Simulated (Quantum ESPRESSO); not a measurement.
The system is NbRh.

```
CELL_PARAMETERS angstrom
4.51000 0.00000 0.00000
0.00000 2.81300 0.00000
0.00000 0.00000 4.80800
ATOMIC_POSITIONS crystal
Rh 0.75000 0.50000 0.32800
Rh 0.25000 0.50000 0.67200
Nb 0.75000 0.00000 0.81800
Nb 0.25000 0.00000 0.18200
```

| Item | Value |
| --- | --- |
| Program | Quantum ESPRESSO 7.5 |
| Task | single point |
| Functional | PBEsol |
| Potentials or basis | GBRV 1.5 PBEsol |
| Cutoff | 612 eV |
| Density cutoff | 4898 eV |
| k mesh | 6 × 9 × 6 |
| Occupations | fermi-dirac, width 0.05 eV |
| Spin | no spin polarisation |

On this cell: pressure 1.4 GPa; largest force 0.668 eV/Å; band gap on the k mesh none (metal or under the smearing width).

The same run follows on a disturbed copy (atoms moved at random, drawn with an rms of 0.05 Å):

```
Rh Nb
1.0
     4.51000    0.00000    0.00000
     0.00000    2.81300    0.00000
     0.00000    0.00000    4.80800
Rh Nb
2 2
Direct
  0.75471 0.50250 0.33422
  0.24964 0.49646 0.67831
  0.74980 0.98801 0.82400
  0.25429 0.99978 0.18619
```

**Question.** What does the disturbed cell give?

**Answer.** The energy (extrapolated to zero smearing) moves by +1.3 meV/atom; pressure 1.4 GPa; largest force 0.702 eV/Å; band gap on the k mesh none (metal or under the smearing width).

Forces on the atoms (eV/Å):
```
Rh  -0.052 -0.102 -0.693
Rh   0.048 -0.022  0.613
Nb   0.027  0.049 -0.398
Nb  -0.022  0.074  0.478
```

Stress tensor (GPa, compression positive):
```
 1.11 -0.04  0.14
-0.04 -2.44  0.47
 0.14  0.47  5.54
```

Of two timed runs behind this (PBEsol single point; inputs of 4 atoms), the shorter took 57 s of wall time and the longer 92 s, on 2 MPI ranks of Intel Xeon Platinum 8488C (Sapphire Rapids). Launch command of the longer: `OMP_NUM_THREADS=1 mpirun -n 2 pw.x -nk 2 -in pw.in > pw.out`. The hosts were shared, so the times are rough.
